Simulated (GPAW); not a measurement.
The system is SiC (Moissanite 3C).

```
Si C
1.0
     3.08157    0.00000    0.00000
     1.54079    2.66872    0.00000
     1.54079    0.88957    2.51609
Si C
1 1
Direct
  0.00000 0.00000 0.00000
  0.75000 0.75000 0.75000
```

Base run:

| Quantity | Value |
| --- | --- |
| Program | GPAW 26.7.0 |
| Functional | BLYP |
| Potentials or basis | PAW data sets generated in the run's folder for this functional |
| Cutoff | 800 eV |
| Basis | pw |
| k mesh | 10 × 10 × 10 |
| Occupations | fermi-dirac, width 0.05 eV |
| Spin | no spin polarisation |

Its results: band gap on the k mesh 1.70 eV, indirect (least direct gap 4.82 eV); pressure 8.7 GPa.

**Question.** After a change of settings the same cell gave: band gap on the k mesh 1.35 eV, indirect (least direct gap 4.54 eV); pressure 4.5 GPa. Which change was it?
A. functional from BLYP to PBEsol; occupations from fermi-dirac, width 0.05 eV to gaussian, width 0.1 eV
B. functional from BLYP to PBEint; band points from 60 to 80
C. functional from BLYP to PBE

**Answer.** C.

PBE binds more tightly than BLYP, so the same cell stands under less pressure.

Not every run made on this cell is shown here.

Cost: 5 timed runs behind this (inputs of 2 atoms) took 14 to 39 s of wall time each (median 22 s), on one thread of various Arm Neoverse and Intel Xeon processors. Among them: PBE band structure, 14 s; PBEsol single point, 15 s; PBEint band structure, 22 s; BLYP band structure, 39 s. This isn't a like-for-like benchmark. The hosts were shared with other jobs, which can slow a run.
